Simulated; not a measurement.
# K₃SO₄F: a ladder of calculations

Cell of run 1: a Materials Project structure (computed, not necessarily an observed phase), atoms as given.

Space group I4/mcm (No. 140); a = 7.3900, c = 11.0643 Å.

```csv
site,Wyckoff,site symmetry,x,y,z
K1,8h,m.2m,0.6930,0.1930,0.0000
K2,4a,422,0.0000,0.0000,0.7500
S,4b,-42m,0.0000,0.5000,0.2500
O,16l,..m,0.6163,0.8837,0.1712
F,4c,4/m..,0.0000,0.0000,0.5000
```

One atom of each set is listed; the run and its k-mesh use a cell of 18 atoms with edges of 7.61, 7.61, 7.61 Å.

All runs are DFT with the program (plane waves and PAW, scalar-relativistic unless spin–orbit coupling is named, Γ-centred meshes, Fermi–Dirac smearing where given) in this cell.

Run 1: PBE, atoms as given; 420 eV, 5×5×5 k-points, smearing 0.02 eV.
Run 2: r2SCAN, atoms as given; 500 eV, 5×5×5 k-points, smearing 0.02 eV.
Run 3: LDA, atoms as given; 420 eV, 5×5×5 k-points, smearing 0.02 eV.

```json
{"run": "1", "K1 V_zz (η)": "-1.84 (0.41)", "K2 V_zz (η)": "-1.32 (0.00)", "O V_zz (η)": "13.19 (0.06)", "F V_zz (η)": "0.35 (0.00)"}
{"run": "2", "K1 V_zz (η)": "?", "K2 V_zz (η)": "?", "O V_zz (η)": "?", "F V_zz (η)": "?"}
{"run": "3", "K1 V_zz (η)": "-1.84 (0.41)", "K2 V_zz (η)": "-1.31 (0.00)", "O V_zz (η)": "12.79 (0.06)", "F V_zz (η)": "0.35 (0.00)"}
```

V_zz in 10²¹ V/m²; 4 of the 5 sets of like atoms are followed.

(1) Estimate the row of run 2.

## Answers

(1) K1: -1.94 (0.45); K2: -1.42 (0.00); O: 13.64 (0.06); F: 0.39 (0.00). It lies nearest to run 1, from whose tensors on these sites it differs by 0.46 at most (largest principal value of the difference, on O).

In runs 2, 3 the atoms aren't at the calculated equilibrium (largest force 0.47, 0.42 eV/Å). The cell isn't the equilibrium one in run 3 (calculated pressure -5 GPa), and the entry's cell may itself be off.

Cost: 3 timed runs behind this (inputs of 18 atoms) needed 13 to 27 s of wall time each, on one thread of AMD EPYC 9R45 (Zen 5). Launch command: `dft run input.yaml --threads 1 --pin off --max-ram 2560MiB --backend cpu --events-out ev --progress --plain --runs-dir out`. The hosts were shared, so the times are rough. The program was a development build.
